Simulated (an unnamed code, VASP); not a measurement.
# CaF3 in VASP and in the unnamed code

INCAR

```
ALGO = Normal
EDIFF = 1E-7
ENCUT = 520
GGA = PS
ISIF = 2
ISMEAR = -1
LASPH = True
LCHARG = False
LREAL = False
LWAVE = False
NBANDS = 24
NELM = 100
PREC = Accurate
SIGMA = 0.05
```

File KPOINTS:

```
k-points
0
Gamma
  10 10 10
```

File POSCAR:

```
CaF3
1.0
   -1.8606327120      1.8606327120      3.1568954996
    1.8606327120     -1.8606327120      3.1568954996
    1.8606327120      1.8606327120     -3.1568954996
Ca F
1 3
Direct
    0.0000000000      0.0000000000      0.0000000000
    0.5000000000      0.5000000000      0.0000000000
    0.2500000000      0.7500000000      0.5000000000
    0.7500000000      0.2500000000      0.5000000000
```

The input input.yaml:

```yaml
crystal:
  lattice:
    - [-1.860632712, 1.860632712, 3.1568954996]
    - [1.860632712, -1.860632712, 3.1568954996]
    - [1.860632712, 1.860632712, -3.1568954996]
  atoms:
    - { symbol: Ca, position: [0.0, 0.0, 0.0] }
    - { symbol: F, position: [0.5, 0.5, 0.0] }
    - { symbol: F, position: [0.25, 0.75, 0.5] }
    - { symbol: F, position: [0.75, 0.25, 0.5] }
kpoints:
  mp_grid: { grid: [10, 10, 10] }
scf:
  occupations: { method: fermi_dirac, width: 0.05 }
hamiltonian:
  xc: pbesol
  pseudopotentials: { kind: all_electron, lapw: { basis_error: 0.001 } }
output:
  forces: true
  stress: true
  eigenvalues: true
```

Change from the starting cell: volume scaled by 0.94.

Alike in both runs: task single point; functional PBEsol; k mesh 10 × 10 × 10; occupations fermi-dirac, width 0.05 eV; no spin polarisation.

|  | VASP | unnamed code |
| --- | --- | --- |
| version | VASP 6.6.1 | unnamed code |
| potentials or method | VASP PAW PBE potentials, release 64 (Ca_sv, F) | all-electron LAPW, scalar-relativistic |
| plane-wave cutoff (eV) | 520 | see its input |

The unnamed code gave:

| Item | Value |
| --- | --- |
| gap on the k mesh at the Fermi level (eV) | none |
| pressure (GPa) | 1.3 |
| largest component of the traceless stress (GPa) | 0.55 |

Q: Estimate VASP's values.

A: gap on the k mesh at the Fermi level (eV): none; pressure (GPa): 1.3; largest component of the traceless stress (GPa): 0.52.

A gap of «none» marks a metal or a gap that the smearing closes. The unnamed code ran all-electron here, so the differences hold the error of VASP's frozen core and of both bases.

Caveats: an odd number of electrons without spin polarisation forces a metal; a magnetic or distorted state may lie lower; the PAW data sets were made with another functional, which shifts forces and pressure a little (VASP).

Cost of the runs:

- unnamed code: 23 s of wall time on 2 threads of an Arm Neoverse V1, started by `dft run input.yaml --threads 2 --pin off --max-ram 8192MiB --backend cpu --events-out ev --progress --plain --runs-dir out`.

Each run was timed once on a shared host, so it is rough. A time includes anything else that the run computed. The unnamed code was a development build. These times show the scale of the cost.
